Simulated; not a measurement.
All cells below were computed with PBE (plane-wave PAW, no spin polarisation, atoms fixed as given).

Problem. Which of them gave these results: gap on the mesh 1.13 eV, pressure 5.8 GPa, largest force 0.00 eV/Å, largest positive Bader charge +0.53 e?
A.
Sr2H6Ru (420 eV, 6×6×6 mesh on the cell that ran, as a rule the primitive one, gaussian 0.0254 eV)
```cif
data_structure
_symmetry_space_group_name_H-M 'Fm-3m'
_symmetry_Int_Tables_number 225
_cell_length_a 7.7216
_cell_length_b 7.7216
_cell_length_c 7.7216
_cell_angle_alpha 90.000
_cell_angle_beta 90.000
_cell_angle_gamma 90.000
_cell_volume 460.39
loop_
_atom_site_label
_atom_site_type_symbol
_atom_site_symmetry_multiplicity
_atom_site_Wyckoff_symbol
_atom_site_fract_x
_atom_site_fract_y
_atom_site_fract_z
_atom_site_occupancy
Ru1 Ru 4 a 0.00000 0.00000 0.00000 1
Sr1 Sr 8 c 0.25000 0.75000 0.75000 1
H1 H 24 e 0.22300 0.00000 0.00000 1
```
B.
LuBi2BrO4 (420 eV, 7×7×3 mesh on the cell that ran, as a rule the primitive one, fermi-dirac 0.1217 eV)
Space group P4/mmm (No. 123). a = 3.836 Å, b = 3.836 Å, c = 8.885 Å, α = 90.00°, β = 90.00°, γ = 90.00°
```json
{"atom": "Br", "site": "1b", "symmetry": "4/mmm", "x": "0.0000", "y": "0.0000", "z": "0.5000"}
{"atom": "Lu", "site": "1a", "symmetry": "4/mmm", "x": "0.0000", "y": "0.0000", "z": "0.0000"}
{"atom": "O", "site": "4i", "symmetry": "2mm.", "x": "0.5000", "y": "0.0000", "z": "0.8480"}
{"atom": "Bi", "site": "2h", "symmetry": "4mm", "x": "0.5000", "y": "0.5000", "z": "0.7193"}
```
C.
AgCl (420 eV, 8×8×8 mesh on the cell that ran, as a rule the primitive one, fermi-dirac 0.1 eV)
```cif
data_structure
_symmetry_space_group_name_H-M 'F-43m'
_symmetry_Int_Tables_number 216
_cell_length_a 5.7876
_cell_length_b 5.7876
_cell_length_c 5.7876
_cell_angle_alpha 90.000
_cell_angle_beta 90.000
_cell_angle_gamma 90.000
_cell_volume 193.86
loop_
_atom_site_label
_atom_site_type_symbol
_atom_site_symmetry_multiplicity
_atom_site_Wyckoff_symbol
_atom_site_fract_x
_atom_site_fract_y
_atom_site_fract_z
_atom_site_occupancy
Ag1 Ag 4 a 0.00000 0.00000 0.00000 1
Cl1 Cl 4 d 0.25000 0.25000 0.75000 1
```

Solution. C. The others gave Sr2H6Ru: gap 2.18 eV, -1.5 GPa; LuBi2BrO4: gap 1.32 eV, 4.7 GPa.

Origins: Sr2H6Ru, a database entry at a rescaled volume; LuBi2BrO4, a known structure type with other elements, at an estimated volume; AgCl, a known structure type with other elements, at an estimated volume. Caveats for one or more cells: no spin-orbit coupling, which can shift this gap by tenths of an eV.

Run times: 3 timed runs behind this (inputs of 2 to 9 atoms) needed 17 to 63 s of wall time each, on one thread (processor not recorded). The program was a development build.
